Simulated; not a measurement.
Input and command of a plane-wave DFT calculation:

```yaml
crystal:
  lattice:
    - [2.6124645028, 2.6124645028, 0.0]
    - [-2.6124645028, 2.6124645028, 0.0]
    - [0.0, 0.0, 5.0681811354]
  atoms:
    - { symbol: Zr, position: [0.0, 0.0, 0.0] }
    - { symbol: Zr, position: [0.5, 0.5, 0.5] }
    - { symbol: S, position: [0.5, 0.5, 0.0] }
    - { symbol: S, position: [0.0, 0.0, 0.5] }
basis:
  ecutwfc: 500
kpoints:
  mp_grid: { grid: [14, 14, 10] }
hamiltonian:
  xc: r2scan
scf:
  occupations: { method: gaussian, width: 0.1 }
output:
  forces: true
  stress: true
  eigenvalues: true
```

```bash
dft run input.yaml --threads 1 --pin off --max-ram 2560MiB --backend cpu --events-out ev --progress --plain --runs-dir out
```

Processor: Intel(R) Xeon(R) 6975P-C (Granite Rapids), 1 thread, on a host shared with other jobs.

**Question.** How long does it run, and how much memory does it take?

**Answer.** About 26 s on 1 thread of Intel(R) Xeon(R) 6975P-C (Granite Rapids) (shared host), peak memory 0.81 GiB. It solves 22 bands at 216 k points (the mesh reduced by symmetry) with about 1771 plane waves, in 7 SCF iterations.
